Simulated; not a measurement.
LiBr: one input, then a changed one

The geometry is COD entry 9008664, unchecked; take it as a test cell. The listed cell was then made from it by scaling, straining or moving an atom.

First run: DFT, PBE, all-electron LAPW, scalar-relativistic.

Command: `dft run input.yaml --threads 1 --pin off --max-ram 2048MiB --backend cpu --events-out ev --progress --plain --runs-dir out` The run took about 6.4 s on 1 thread of a shared machine.

```yaml
crystal:
  lattice:
    - [0.0, 2.8221272026, 2.8221272026]
    - [2.8221272026, 0.0, 2.8221272026]
    - [2.8221272026, 2.8221272026, 0.0]
  atoms:
    - { symbol: Li, position: [0.0, 0.0, 0.0] }
    - { symbol: Br, position: [0.5, 0.5, 0.5] }
kpoints:
  mp_grid: { grid: [8, 8, 8] }
scf:
  occupations: { method: fermi_dirac, width: 0.02 }
hamiltonian:
  xc: pbe
  pseudopotentials: { kind: all_electron, lapw: { basis_error: 0.001 } }
output:
  forces: true
  stress: true
relax:
  f_tol: 0.005
  max_steps: 80
  cell: {}
```

Result: converged; relaxed volume 20.917 Å³/atom; 15 SCF iterations in all.

The input is then changed:

```diff
@@ -8,7 +8,7 @@
     - { symbol: Br, position: [0.5, 0.5, 0.5] }
 kpoints:
-  mp_grid: { grid: [8, 8, 8] }
+  mp_grid: { grid: [6, 6, 6] }
 scf:
-  occupations: { method: fermi_dirac, width: 0.02 }
+  occupations: { method: gaussian, width: 0.001 }
 hamiltonian:
   xc: pbe
```

Predict the outcome of the changed run.

It converged; energy at zero smearing +0.1 meV/atom from the first run; relaxed volume 20.922 Å³/atom; 15 SCF iterations in all.
